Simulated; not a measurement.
**KTiPSe₅ — ⁴⁹Ti NMR of the central transition**

Cell: a computed structure from the Materials Project (it need not be an observed phase), taken as it stands.

Space group C2/m (No. 12); a = 18.6047, b = 7.4281, c = 6.7511 Å, β = 98.50°.

```csv
site,Wyckoff,site symmetry,x,y,z
K,4i,m,0.2694,0.0000,0.7674
Ti,4g,2,0.5000,0.2233,0.0000
P,4i,m,0.1359,0.0000,0.2119
Se7,4i,m,0.9156,0.0000,0.1101
Se8,4i,m,0.4392,0.0000,0.1806
Se9,8j,1,0.4140,0.7396,0.6686
Se14,4i,m,0.2528,0.0000,0.2576
```

One atom of each set is listed; the run and its k-mesh use a cell of 16 atoms with edges of 10.02, 10.02, 6.75 Å.

Level of theory: DFT, r2SCAN, plane waves and PAW, scalar-relativistic, 500 eV cutoff, Γ-centred 4×4×4 k-points, Fermi–Dirac smearing 0.02 eV.

⁴⁹Ti has I = 7/2 and Q = 247.0 mb (Pyykkö 2018); at 14.1 T its Larmor frequency is ν₀ = 33.9 MHz. Only the quadrupole interaction is simulated: positions count from each site's isotropic chemical shift, and shift anisotropy, dipolar and J coupling are left out.

Question: Simulate the second-order pattern (static powder, Gaussian broadening 5 kHz) of site Ti (6 Se at 2.43–2.75 Å).

Answer: The calculation gives C_Q = -16.4 MHz and η = 0.41, so ν_Q = 1.17 MHz and the centre of gravity lies at -631 ppm (-21.4 kHz).

```
offset (kHz)  height
      -103.2       0
       -96.3      16
       -89.3      43
       -82.3      46
       -75.4      49
       -68.4      53
       -61.4      58
       -54.4      65
       -47.5      77
       -40.5     100
       -33.5      82
       -26.5      70
       -19.6      66
       -12.6      64
        -5.6      63
         1.3      59
         8.3      53
        15.3      60
        22.3      81
        29.2      93
        36.2      52
        43.2      42
        50.2      15
        57.1       0
```

Run time: the run behind this (16 atoms in its input) needed 4.7 min on one thread of Arm Neoverse V2. The command was `dft run input.yaml --threads 1 --pin off --max-ram 2560MiB --backend cpu --events-out ev --progress --plain --runs-dir out`. The host was shared with other jobs. The program was a development build.
